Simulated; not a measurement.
# NbAs2: what the smearing entropy tells about the Fermi level

Theory: DFT PBEsol, scalar-relativistic, plane waves, PAW.

```cif
data_structure
_symmetry_space_group_name_H-M 'P 1'
_symmetry_Int_Tables_number 1
_cell_length_a 4.9823
_cell_length_b 4.9823
_cell_length_c 7.7990
_cell_angle_alpha 117.503
_cell_angle_beta 117.503
_cell_angle_gamma 39.852
_cell_volume 108.06
loop_
_atom_site_label
_atom_site_type_symbol
_atom_site_fract_x
_atom_site_fract_y
_atom_site_fract_z
_atom_site_occupancy
Nb1 Nb 0.15740 0.15740 0.19650 1
Nb2 Nb 0.84260 0.84260 0.80350 1
As1 As 0.40590 0.40590 0.10840 1
As2 As 0.59410 0.59410 0.89160 1
As3 As 0.86000 0.86000 0.47200 1
As4 As 0.14000 0.14000 0.52800 1
```

```
plane-wave cutoff : 420 eV
Γ-centred k-mesh  : 12×12×6
spin treatment    : unpolarised
```

The same metal under several smearings of width σ, on one mesh. F is the free energy, TS the smearing's entropy term for the cell of 6 atoms, and E = F + TS. Gaussian occupations are ½ erfc[(ε − μ)/σ], and N counts both spins.

| rule | σ (eV) | F − F(narrowest) (meV/atom) | TS (meV/cell) |
| --- | --- | --- | --- |
| Fermi–Dirac | 0.1 | -1.831 | 26.055 |
| Fermi–Dirac | 0.3 | -34.656 | 584.168 |
| Gaussian | 0.01 | 0.000 | 0.030 |
| Gaussian | 0.02 | -0.008 | 0.136 |
| Gaussian | 0.1 | -0.252 | 2.845 |
| Gaussian | 0.3 | -2.477 | 35.609 |
| Gaussian | 0.5 | -9.266 | 153.140 |

Task: For a density of states N (both spins) that is flat over the smeared range, TS = Nσ²/2 (Gaussian) and (π²/3)Nσ² (Fermi–Dirac). What N does each run give?

Result:
```tsv
rule	σ (eV)	N (states/eV a cell)
Fermi–Dirac	0.1	0.79
Fermi–Dirac	0.3	1.97
Gaussian	0.01	0.61
Gaussian	0.02	0.68
Gaussian	0.1	0.57
Gaussian	0.3	0.79
Gaussian	0.5	1.23
```

Equal entropy needs σ_Gauss = π√(2/3) σ_FD = 2.57 σ_FD, so a Fermi–Dirac width acts like a Gaussian one 2.57 times as large. At moderate widths N lies between 0.57 and 0.79. The drift shows structure in the density of states within the smeared window (a rise with width points to a dip at the Fermi level, a fall to a peak or a steep flank), or a mesh too coarse for the narrower widths. At the narrowest widths only the few mesh levels within σ of μ count, so N can scatter there.

Task: To second order F = E0 − TS/2 and E = E0 + TS/2. How well does E0 = (E + F)/2 undo the smearing?

Result:
```
       rule  σ (eV) F − E0(narrowest) (meV/atom) (E + F)/2 − E0(narrowest) (meV/atom)
Fermi–Dirac     0.1                         -1.83                                  0.34
Fermi–Dirac     0.3                        -34.66                                 14.02
   Gaussian    0.01                          0.00                                  0.00
   Gaussian    0.02                         -0.01                                  0.00
   Gaussian     0.1                         -0.25                                 -0.02
   Gaussian     0.3                         -2.48                                  0.49
   Gaussian     0.5                         -9.27                                  3.49
```

At Gaussian 0.3 eV the free energy is off by -2.48 meV/atom and the mean by 0.49. What remains is of order σ⁴ plus the mesh error of the narrowest run, which is no exact reference. Forces and stress are derivatives of F, not of E0, so they keep the σ² error.

6 further runs of this set aren't shown, and 1 didn't finish or converge.

The entropy points to a Fermi level in a shallow part of the density of states. From Gaussian 0.1 eV upwards the apparent N rises steadily, and the Fermi–Dirac runs fit the same curve once their broader effective width is allowed for. The two narrowest Gaussian runs don't follow the rise. The positive residuals of (E + F)/2 at the larger widths agree with this picture, since a density of states that curves upwards around μ gives a fourth-order term of that sign.

This is what a compensated semimetal should show. An even electron count per primitive cell allows nominally filled bands, while a slight overlap of dispersive Nb 4d–As 4p bands leaves small electron and hole pockets. Wider smearing then reaches the denser states on either side, so the 1.97 states/eV from the broadest Fermi–Dirac run describes those surroundings more than the Fermi level itself. Entropy alone can't separate electrons from holes, nor show whether spin–orbit coupling opens gaps at band crossings near μ.

Time and hardware: 7 timed runs behind this (PBEsol single point; inputs of 6 atoms) took 47 to 81 s of wall time each (median 58 s), on one thread of Intel Xeon Platinum 8375C (Ice Lake). Launch command: `dft run input.yaml --threads 1 --pin off --max-ram 2560MiB --backend cpu --events-out ev --progress --plain --runs-dir out`. The hosts were shared, and the program was a development build.
